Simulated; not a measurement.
The system is TaMoW.

```xyz
3
Lattice="0.0000 2.2861 6.7469 1.6019 0.0000 6.7469 1.6019 2.2861 0.0000" Properties=species:S:1:pos:R:3 pbc="T T T"
W     1.6019    2.2861    4.5351
Ta    1.6019    2.2861    8.9910
Mo    1.6019    2.2861   13.4613
```

The cell comes from a database or a generator and needn't be the stable form of this composition.

Base run:

* Program: an electronic-structure code
* Functional: PBEsol
* Potentials or basis: built-in PAW
* Cutoff: 420 eV (not typed: the program's choice for these potentials)
* k mesh: 10 × 10 × 10
* Occupations: fermi-dirac, width 0.05 eV
* Spin: no spin polarisation

Its results: band gap on the k mesh none (metal or under the smearing width); pressure -5.9 GPa; largest force 0.028 eV/Å.

Question: The run is repeated on the same cell with these changes: potentials or basis from built-in PAW to JTH PAW; cutoff from 420 eV (not typed: the program's choice for these potentials) to 1800 eV (not typed: the program's choice for these potentials). What comes out?

Answer: Band gap on the k mesh none (metal or under the smearing width); pressure -5.5 GPa; largest force 0.038 eV/Å.

Caveats: the PAW data sets come from PBE, with cores solved anew for the run's functional, which leaves a small shift of forces and pressure (some runs).

Timing: of two timed runs behind this (PBEsol single point; inputs of 3 atoms), the shorter took 11 s of wall time and the longer 85 s, on 2 threads of Intel Xeon Platinum 8259CL (Skylake/Cascade Lake). Launch command: `dft run input.yaml --threads 2 --pin off --max-ram 5632MiB --backend cpu --events-out ev --progress --plain --runs-dir out`. The hosts were shared, and the program was a development build.
